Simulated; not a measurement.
## Which way does ZrO2 + SiS2 ⇌ ZrS2 + SiO2 run?

Plane-wave DFT with scalar-relativistic PAW potentials, cutoff 420 eV, Γ-centred meshes chosen by cell and gap, Gaussian smearing with energies taken to zero width. Every cell was relaxed (cell and atoms) in a run of its own, within the symmetry of its start. Functional: PBEsol.

Total energies hold large constants for each element; a whole number of eV per atom of each element is taken off below, which cancels in a balanced reaction.

```tsv
compound	lowest structure computed	structures tried	V (Å³/atom)	gap on mesh (eV)	E (eV per formula unit, common shift removed)
ZrO2	P2_1/c	5	11.63	3.59	-10.7722
SiS2	Ibam	3	26.11	2.86	-2.2704
ZrS2	P-3m1	1	22.36	0.77	-4.1556
SiO2	I-42d	7	15.16	5.82	-9.6235
```

Work out the reaction energy at 0 K.

ΔE = E(ZrS2) + E(SiO2) − E(ZrO2) − E(SiS2) = -0.737 eV, or -71 kJ per mole of reaction (-123 meV/atom). The right side is lower: Zr takes S and Si takes O. Pauling's electronegativities (Zr 1.33, Si 1.9; O 3.44, S 2.58) would pair Zr with O, the most ionic bond; the result goes the other way, so matching of sizes, lattice energies or covalent bonding outweigh it. All four are computed as solids; where they are solids at ordinary conditions entropy changes little. A lower structure that wasn't tried would shift the value, and mixed crystals may lie lower than either side. This functional puts SiO2 lowest in I-42d, which isn't its usual phase at room temperature.

Each cell of SiS2, ZrS2 holds layers, chains or molecules, and where no dispersion correction was added their binding is poorly described.

Time and hardware: 4 timed runs behind this (PBEsol cell relaxation; inputs of 3 to 12 atoms) took 49 s to 2.9 min of wall time each, on 1 to 4 threads of Arm Neoverse V1 or Arm Neoverse V2. Launch command of the longest: `dft run input.yaml --threads 1 --pin off --max-ram 2560MiB --backend cpu --events-out ev --progress --plain --runs-dir out`. The hosts were shared with other jobs. The program was a development build.
